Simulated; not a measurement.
Straining MoC

Method: DFT PBEsol, scalar-relativistic, plane waves, PAW. (420 eV cutoff, 18×18×14 k-mesh, Gaussian smearing of 0.10 eV, no spin polarisation)

Reference structure (relaxed):

```
Mo C
1.0
     2.89179    0.00000    0.00000
    -1.44590    2.50437    0.00000
     0.00000    0.00000    2.80500
Mo C
1 1
Direct
  0.00000 0.00000 0.00000
  0.33333 0.66667 0.50000
```

Deformation: uniaxial strain along c, with the lengths of a and b and the atoms relaxed and the angles held, all within the symmetry that the strain leaves. Energies are extrapolated to zero smearing. Stress is positive in compression, on the Cartesian axes of the cell above.

Strains computed: -4.5, -3.0, -1.5, +1.5, +3.0, +4.5 %.

(1) At which strain does the energy stand 6.0 meV/atom over the relaxed crystal with σxx = 0.00, σyy = 0.00, σzz = 12.84 GPa?

Results:

(1) -1.5 %.

Wall times with 2 atoms in the input, where recorded: PBEsol single point, 6.6 s; PBEsol cell relaxation (6 runs), 1.7 to 1.8 min each. They ran on one thread (processor not recorded). This isn't a like-for-like benchmark. The program was a development build.
